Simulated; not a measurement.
The system is MgS (Niningerite).

```xyz
2
Lattice="0.0000 2.6016 2.6016 2.6016 0.0000 2.6016 2.6016 2.6016 0.0000" Properties=species:S:1:pos:R:3 pbc="T T T"
S     2.6016    2.6016    2.6016
Mg    0.0000    0.0000    0.0000
```

Base run:

- Program: an electronic-structure code
- Functional: revPBE
- Potentials or basis: all-electron LAPW, scalar-relativistic
- Cutoff: 183 eV
- Density cutoff: 733 eV
- Basis error allowed: 0.001 eV/atom
- k mesh: 9 × 9 × 9
- Occupations: fermi-dirac, width 0.05 eV
- Spin: no spin polarisation

Its results: band gap on the k mesh 3.04 eV, indirect (least direct gap 3.85 eV); pressure 2.9 GPa.

The run is repeated on the same cell with these changes: functional from revPBE to r2SCAN. What comes out?

Band gap on the k mesh 3.59 eV, indirect (least direct gap 4.64 eV); pressure 0.0 GPa.

r2SCAN gives the wider gap, since meta-GGAs in the generalised Kohn-Sham scheme recover part of the derivative discontinuity.

Caveats: the mesh misses the band edges, which the band path finds closer together.

Not every run made on this cell is shown here.

Wall times with 2 atoms in the input: revPBE band structure, 4.9 s on one thread of Arm Neoverse V2; r2SCAN band structure, 8.3 s on one thread of Arm Neoverse V1. This isn't a like-for-like benchmark. The hosts were shared with other jobs. The program was a development build.
